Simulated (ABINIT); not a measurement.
Runs of ABINIT 10.8.3 (patched build) on GaP. The structure is hexagonal, space group P6_3mc (No. 186). The conventional cell has a = 3.842 Å, b = 3.842 Å, c = 6.333 Å, α = 90.00°, β = 90.00°, γ = 120.00°. Ga (site symmetry 3m) has 4 P at 2.36 to 2.37 Å as nearest neighbours. P (site symmetry 3m) has 4 Ga at 2.36 to 2.37 Å as nearest neighbours. Measurements of this composition are mostly on another form, of space group No. 216.

```csv
task,level,potentials or basis,cell,k mesh,cutoff (eV),smearing,fine-grid cutoff,cutoff smearing ecutsm (Ha),stop of the response cycle (tolvrs),q points,q points (reduced),mesh quality,gap on the mesh (eV),pressure (GPa),largest force (eV/Å)
single point,LDA,JTH PAW LDA v2.0,as given,3 × 3 × 2,544,fermi-dirac 0.05 eV,1088.46 eV,-,-,-,-,coarse,1.13,-2.0,0.03
single point,LDA,PseudoDojo NC SR LDA v0.4.1 standard,cell relaxed,6 × 6 × 3,980,fermi-dirac 0.05 eV,-,-,-,-,-,not flagged,(b),-,-
phonons at a zone-boundary q,LDA,PseudoDojo NC SR LDA v0.4.1 standard,cell relaxed at zero pressure by an earlier run,"4 × 4 × 2, shifted",980,fixed,-,0.5,1e-08,"["L", "M"]","[[0.5, 0.0, 0.5], [0.5, 0.0, 0.0]]",coarse,-,-,(c)
band structure,LDA-VWN,JTH PAW LDA v2.0,as given,8 × 8 × 4,544,fermi-dirac 0.05 eV,1088.46 eV,-,-,-,-,not flagged,1.20,-2.9,0.01
band structure,revPBE,JTH PAW PBE v2.0,as given,8 × 8 × 4,544,fermi-dirac 0.05 eV,1088.46 eV,-,-,-,-,not flagged,1.43,4.1,0.01
single point,LDA,JTH PAW LDA v2.0,as given,6 × 6 × 3,544,fermi-dirac 0.05 eV,1088.46 eV,-,-,-,-,not flagged,1.19,(a),0.01
band structure,LDA-PZ,JTH PAW LDA v2.0,as given,8 × 8 × 4,544,fermi-dirac 0.05 eV,1088.46 eV,-,-,-,-,not flagged,1.19,-2.7,0.01
single point,PBEsol,JTH PAW PBE v2.0,as given,3 × 3 × 2,544,fermi-dirac 0.05 eV,1088.46 eV,-,-,-,-,coarse,1.22,0.4,0.03
```

Alike in all rows: no spin polarisation.

Fill in the values left out.

(a) -2.8; (b) 1.28; (c) 0.02.

Caveats: some runs use coarse meshes; an odd mesh through Γ misses points on the zone boundary, where band edges often lie (some runs); the PAW data sets were made with another functional, which shifts forces and pressure a little (some runs).

A k mesh can miss the band edges, and the runs leave out spin-orbit coupling on Ga.

Runs at the PBE level aren't shown here.

Time and hardware: 8 timed runs behind this took 11 s to 18 min of wall time each (median 87 s), on one thread of Arm Neoverse V1 or Arm Neoverse V2. Among them: PBEsol single point, 21 s; LDA single point (3 runs), 11 to 58 s each; revPBE band structure, 1.9 min; LDA-PZ band structure, 2.4 min; LDA-VWN band structure, 2.5 min. Launch command: `abinit run.abi > log 2>&1`. Each time covers all that its run computed. The hosts were shared with other jobs, which can slow a run.
